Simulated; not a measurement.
## ¹⁷O NMR of the central transition in ZrPbO₃

Cell: a Materials Project structure (computed, not necessarily an observed phase), taken as it stands.

```cif
data_ZrPbO3
_symmetry_space_group_name_H-M 'Pm'
_symmetry_Int_Tables_number 6
_cell_length_a 4.2952
_cell_length_b 8.4293
_cell_length_c 8.4442
_cell_angle_alpha 90.000
_cell_angle_beta 90.527
_cell_angle_gamma 90.000
loop_
_atom_site_label
_atom_site_type_symbol
_atom_site_symmetry_multiplicity
_atom_site_Wyckoff_symbol
_atom_site_fract_x
_atom_site_fract_y
_atom_site_fract_z
Zr1 Zr 2 c 0.5316 0.7467 0.7482
Zr3 Zr 2 c 0.5503 0.7533 0.2461
Pb5 Pb 1 a 0.0439 0.0000 0.9424
Pb6 Pb 1 b 0.1328 0.5000 0.4863
Pb7 Pb 1 a 0.1062 0.0000 0.4693
Pb8 Pb 1 b 0.1264 0.5000 0.0177
O9 O 2 c 0.0042 0.7728 0.7599
O11 O 2 c 0.4855 0.7300 0.0029
O12 O 1 a 0.4885 0.0000 0.7737
O13 O 1 b 0.4598 0.5000 0.7450
O14 O 2 c 0.4718 0.7473 0.5021
O15 O 1 a 0.5055 0.0000 0.2719
O17 O 1 b 0.4767 0.5000 0.2618
O19 O 2 c 0.0186 0.7500 0.2567
```

One atom of each set is listed.

The numbers come from a DFT calculation (r2SCAN, plane waves and PAW (field gradients read without the response of the frozen cores, which leaves them typically 4 to 6 % off), scalar-relativistic, 500 eV cutoff, Γ-centred 5×3×3 k-points, Fermi–Dirac smearing 0.02 eV).

¹⁷O has I = 5/2 and Q = -25.58 mb (Pyykkö 2018); at 11.7 T its Larmor frequency is ν₀ = 67.6 MHz. Only the quadrupole interaction is simulated: positions count from each site's isotropic chemical shift, and J coupling is left out, as are shift anisotropy and dipolar coupling, which fast spinning averages.

Q: Give C_Q, η, the quadrupolar product P_Q = |C_Q|(1 + η²/3)^½, the second-order isotropic shift and the breadth of the pattern (fast magic-angle spinning) for each O site.

A: 

| site | first shell | C_Q (MHz) | η | P_Q (MHz) | δ_QIS (ppm) | breadth (kHz) |
| --- | --- | --- | --- | --- | --- | --- |
| O9 | 2 Zr at 2.04–2.28 Å, 1 Pb at 2.46 Å; also 3 Pb at 3.15–3.31 Å | -1.43 | 0.16 | 1.43 | -2.70 | 0.408 |
| O11 | 2 Zr at 2.08–2.17 Å, 1 Pb at 2.48 Å; also 2 Pb at 3.00–3.35 Å | -1.52 | 0.21 | 1.53 | -3.07 | 0.469 |
| O12 | 2 Zr at 2.15 Å, 1 Pb at 2.39 Å; also 2 Pb at 2.77–3.04 Å | -1.02 | 0.45 | 1.06 | -1.47 | 0.230 |
| O13 | 2 Zr at 2.10 Å, angle 163°; also 2 Pb at 2.59–2.72 Å | 0.696 | 0.63 | 0.741 | -0.721 | 0.113 |
| O14 | 2 Zr at 2.09–2.19 Å, angle 164°; also 2 Pb at 2.55–2.66 Å | -1.20 | 0.37 | 1.23 | -1.97 | 0.308 |
| O15 | 2 Zr at 2.10 Å, 1 Pb at 2.40 Å; also 1 Pb at 3.06 Å | -1.47 | 0.08 | 1.47 | -2.84 | 0.421 |
| O17 | 2 Zr at 2.16 Å, 2 Pb at 2.41–2.54 Å | -1.03 | 0.50 | 1.07 | -1.50 | 0.235 |
| O19 | 2 Zr at 2.01–2.29 Å, angle 175°; also 3 Pb at 2.79–2.96 Å | -1.21 | 0.76 | 1.32 | -2.29 | 0.352 |

δ_QIS = −(ν_Q²/30ν₀²)[I(I+1) − 3/4](1 + η²/3) × 10⁶ ppm with ν_Q = 3|C_Q|/[2I(2I−1)]; it falls as 1/B₀² in ppm, and the breadth as 1/B₀ in kHz.

At O13 V_zz points along the line of its two bonds (within 1°). At O15 V_zz points along its one bond to Pb (within 5°).

At this cell the r2SCAN pressure is -6 GPa, so with r2SCAN the cell would shrink if it were relaxed. The entry's cell may itself be off. The largest force is 0.3 eV/Å, so the atoms aren't at the calculated equilibrium and relaxing them would move these values. Without spin–orbit coupling the gradients at and beside Pb can be off by some per cent, at some sites by more.

Timing: the run behind this (20 atoms in its input) took 77 s of wall time on one thread of Intel Xeon 6975P-C (Granite Rapids), with a peak memory of 1.3 GiB. Command: `dft run input.yaml --threads 1 --pin off --max-ram 3072MiB --backend cpu --events-out ev --progress --plain --runs-dir out`. The host was shared, so the time is rough. The program was a development build.
